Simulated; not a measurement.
The system is SiO2.

```
Si O
1.0
    -2.47729    2.47729    3.65567
     2.47729   -2.47729    3.65567
     2.47729    2.47729   -3.65567
Si O
2 4
Direct
  0.75000 0.25000 0.50000
  0.00000 0.00000 0.00000
  0.87500 0.02821 0.65321
  0.77821 0.12500 0.15321
  0.97179 0.62500 0.84679
  0.37500 0.22179 0.34679
```

The cell comes from a database or a generator and needn't be the stable form of this composition.

```yaml
Program: an electronic-structure code
Task: relaxation of cell and atoms
Functional: BLYP
Potentials_or_basis: built-in PAW
Cutoff: "420 eV (not typed: the program's choice for these potentials)"
k_mesh: 8 × 8 × 8
Occupations: fermi-dirac, width 0.05 eV
Spin: no spin polarisation
```

At the start: volume 14.96 Å³/atom.

Where does the relaxation end?

It ends after 12 steps and the volume is 16.11 Å³/atom (+7.7 %); space group I-42d (No. 122, to 0.05 Å).

The path:
```tsv
step	energy change (eV)	largest force (eV/Å)	volume (Å³)
1	0.0000	0.2784	89.74
2	-0.0324	0.1133	91.42
3	-0.0406	0.0499	93.42
4	-0.0408	0.0173	94.07
5	-0.0391	0.0070	94.74
6	-0.0387	0.0005	94.91
7	-0.0387	0.0000	94.91
8	-0.0656	0.0001	94.91
9	-0.0629	0.0036	96.20
10	-0.0682	0.0038	96.20
11	-0.0667	0.0000	96.64
12	-0.0683	0.0000	96.64
```

Final structure:
```cif
data_structure
_symmetry_space_group_name_H-M 'P 1'
_symmetry_Int_Tables_number 1
_cell_length_a 5.1746
_cell_length_b 5.1746
_cell_length_c 5.1746
_cell_angle_alpha 120.878
_cell_angle_beta 120.878
_cell_angle_gamma 88.486
_cell_volume 96.64
loop_
_atom_site_label
_atom_site_type_symbol
_atom_site_fract_x
_atom_site_fract_y
_atom_site_fract_z
_atom_site_occupancy
Si1 Si 0.75000 0.25000 0.50000 1
Si2 Si 0.00000 0.00000 0.00000 1
O1 O 0.87500 0.04688 0.67188 1
O2 O 0.79688 0.12500 0.17188 1
O3 O 0.95312 0.62500 0.82812 1
O4 O 0.37500 0.20312 0.32812 1
```

Caveat: the plane-wave basis is chosen anew once the cell has moved, so the energies of steps on either side of that aren't comparable; the pressure holds a Pulay correction of +0.6 GPa for the finite cutoff; the PAW data sets come from PBE, with cores solved anew for the run's functional, which leaves a small shift of forces and pressure.

Run time: a run of the BLYP cell relaxation behind this (6 atoms in its input) took 82 s on 2 threads of Arm Neoverse V1, with a peak memory of 0.41 GiB. The command was `dft run input.yaml --threads 2 --pin off --max-ram 5632MiB --backend cpu --events-out ev --progress --plain --runs-dir out`. The host was shared with other jobs. The program was a development build.
